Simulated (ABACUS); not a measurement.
Set up this calculation in ABACUS 3.10.1, as the native input.

```yaml
Task: single point
Functional: PBEsol
Potentials_or_basis: PseudoDojo NC SR 0.4.1 PBEsol standard
Cutoff: 898 eV
Density_cutoff: 3592 eV
Basis: plane waves
k_mesh: 8 × 8 × 8
Occupations: fermi-dirac, width 0.05 eV
Spin: no spin polarisation
Radial_cutoff_of_the_potentials_pseudo_rcut: 7 bohr
SCF_threshold_on_the_density: 1e-08
Max_SCF_steps: 100
Eigensolver: dav
Mixing: broyden
Mixing_share: 0.7
Symmetry_key: 1
Bands: 17
```

Crystal: HgS.

```
Hg S
1.0
     0.00000    2.79076    2.79076
     2.79076    0.00000    2.79076
     2.79076    2.79076    0.00000
Hg S
1 1
Direct
  0.00000 0.00000 0.00000
  0.50000 0.50000 0.50000
```

Measurements of this composition are mostly on another form, of space group No. 152.

One way to write it, as run:

INPUT

```
INPUT_PARAMETERS
suffix              HgS
calculation         scf
basis_type          pw
pseudo_dir          ./
symmetry            1
dft_functional      pbesol
ecutwfc             66
pseudo_rcut         7
nspin               1
nbands              17
ks_solver           dav
smearing_method     fd
smearing_sigma      0.00367493
scf_thr             1e-08
scf_nmax            100
mixing_type         broyden
mixing_beta         0.7
cal_force           1
cal_stress          1
out_chg             1
out_pot             2
out_elf             1
```

STRU

```
ATOMIC_SPECIES
Hg 200.5920 Hg.upf
S 32.0600 S.upf

LATTICE_CONSTANT
1.8897261246

LATTICE_VECTORS
0.0000000000 2.7907650000 2.7907650000
2.7907650000 0.0000000000 2.7907650000
2.7907650000 2.7907650000 0.0000000000

ATOMIC_POSITIONS
Direct

Hg
0.0
1
0.0000000000 0.0000000000 0.0000000000 1 1 1

S
0.0
1
0.5000000000 0.5000000000 0.5000000000 1 1 1
```

KPT

```
K_POINTS
0
Gamma
8 8 8 0 0 0
```

Potentials or basis: PseudoDojo NC SR 0.4.1 PBEsol standard, plane waves.

Run with:

```sh
$ OMP_NUM_THREADS=1 mpirun -np 4 abacus > log
```

It gave:

```
Pressure               : -5.0 GPa
Band gap on the k mesh : none (metal or under the smearing width)
```

It took 11 s on 4 MPI ranks on Intel(R) Xeon(R) Platinum 8259CL CPU @ 2.50GHz (Skylake/Cascade Lake) (shared host), peak memory 0.24 GiB a rank.
